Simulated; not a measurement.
LuTe, space group P-6m2, an all-electron equation of state

Program: an electronic-structure code through its Python package.

At the Python prompt:
```pycon
>>> import warnings
>>> import dft as az
>>> from ase.eos import EquationOfState
>>> from ase.units import GPa
>>> import numpy as np
>>> vectors0 = np.array([
...     [4.005175, 0.0, 0.0],
...     [-2.002587, 3.468583, 0.0],
...     [0.0, 0.0, 3.968296],
... ])
>>> sites = [
...     ('Lu', (1 / 3, 2 / 3, 0.5)),
...     ('Te', (0.0, 0.0, 0.0)),
... ]
>>> def crystal_on(cell):
...     crystal = az.Crystal(lattice=az.Lattice.of(cell))
...     for symbol, position in sites:
...         crystal = crystal.atom(symbol, position)
...     return crystal
...
>>> warnings.simplefilter('ignore', az.DeckWarning)
>>> volumes, energies = [], []
>>> for scale in np.linspace(0.92, 1.08, 5):
...     cell = vectors0 * scale ** (1 / 3)
...     calculation = (
...         crystal_on(cell).calculation()
...         .functional(az.Functional.PBESOL)
...         .occupations('Marzari-Vanderbilt', width=0.05)  # fractional filling near the Fermi level
...         .kpoints(8, 8, 7)  # the mesh must be finer for metals
...         .pseudopotentials('all_electron', lapw=True)
...     )
...     rep = calculation.run(threads=1).report
...     volumes.append(abs(np.linalg.det(cell)) / len(sites))
...     energies.append(rep['free_energy_ev'] / len(sites))
...     print(f'{scale:.3f} {volumes[-1]:9.4f} A^3/atom {energies[-1]:16.5f} eV/atom  (estimated basis error {1000 * rep["lapw_basis_errors"]["total_ev_per_atom"]:.2f} meV/atom)')
...
0.920   25.3592 A^3/atom    -290465.16858 eV/atom  (estimated basis error 0.08 meV/atom)
0.960   26.4618 A^3/atom    -290465.18311 eV/atom  (estimated basis error 0.08 meV/atom)
1.000   27.5643 A^3/atom    -290465.17677 eV/atom  (estimated basis error 0.08 meV/atom)
1.040   28.6669 A^3/atom    -290465.15375 eV/atom  (estimated basis error 0.09 meV/atom)
1.080   29.7695 A^3/atom    -290465.11741 eV/atom  (estimated basis error 0.09 meV/atom)
>>> v0, e0, bulk = EquationOfState(volumes, energies, eos='birchmurnaghan').fit()
>>> print(f'V0 = {v0:.4f} A^3/atom, B0 = {bulk / GPa:.1f} GPa')
V0 = 26.6398 A^3/atom, B0 = 70.0 GPa
```

A third-order Birch-Murnaghan fit through the 5 points has its minimum at 26.64 Å³ an atom, 3.4 % below the typed cell, with a bulk modulus of 70 GPa and dB/dP = 4.4. From that minimum the energy rises by 14.8 meV an atom on the compressed side and 66.0 meV on the expanded side.

Notes:
- All-electron totals depend on functional, relativistic treatment and basis; only differences at equal settings carry meaning.
- Shape and fractional positions are held along the curve, so the bulk modulus is an upper value where they are free to relax, by a factor of two or more in layered or hydrogen-bonded cells.
- For a metal this k-point mesh is coarse: on a finer one energies can move by several to tens of meV an atom and pressures by half a GPa or more, differences at one mesh by less.
- This cell is a computed structure, which may not be the phase found in nature.
- The whole script took 2.4 min on 1 thread of Arm Neoverse V2, on a shared host, peak memory 0.49 GiB.
